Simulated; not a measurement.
Runs of the program on YbC2. It takes space group I4/mmm (No. 139, tetragonal). The conventional cell has a = 3.816 Å, b = 3.816 Å, c = 6.428 Å, α = 90.00°, β = 90.00°, γ = 90.00°. Yb (site symmetry 4/mmm) is surrounded by 10 C at 2.58 to 2.77 Å. C (site symmetry 4mm) is surrounded by 1 C at 1.26 Å. The cell comes from a database or a generator and needn't be the stable form of this composition.

| level | gap on the mesh (eV) | pressure (GPa) | moment (μB) | relaxed volume (Å³/atom) |
| --- | --- | --- | --- | --- |
| PBE | none | 0.0 | 0.11 | 14.21 |
| PBE+D4 | none | 0.0 | 0.12 | (a) |
| PBE+D3(BJ) | none | 0.0 | 0.12 | (b) |
| PBE+D3(BJ)-ATM | none | 0.0 | 0.12 | 13.74 |

Alike in all rows: task relaxation of cell and atoms; potentials or basis built-in PAW; spin collinear, ferromagnetic start; cell relaxed; k mesh 10 × 10 × 10; cutoff (eV) 420; smearing fermi-dirac 0.05 eV.

Fill in the values left out.

(a) 13.69; (b) 13.67.

Caveats: the plane-wave basis is chosen anew once the cell has moved, so the energies of steps on either side of that aren't comparable; spin-orbit coupling is left out, which moves the levels of the heavy elements; without U or exact exchange the f levels are misplaced, which can close gaps and shift moments and volumes; the starting moments weren't kept; pairwise dispersion overbinds metals, which lowers pressure and volume (some runs).

A k mesh can miss the band edges, and the runs leave out spin-orbit coupling on Yb.

A gap of «none» marks a metal or a gap under the smearing width.

Timing: 4 timed runs behind this (inputs of 3 atoms) took 80 to 84 s of wall time each, on 2 threads of Arm Neoverse V1. For example: PBE+D3(BJ) cell relaxation, 80 s; PBE+D4 cell relaxation, 80 s; PBE cell relaxation, 84 s. Launch command: `dft run input.yaml --threads 2 --pin off --max-ram 5632MiB --backend cpu --events-out ev --progress --plain --runs-dir out`. Each time covers all that its run computed. The hosts were shared, so the times are rough. The program was a development build.
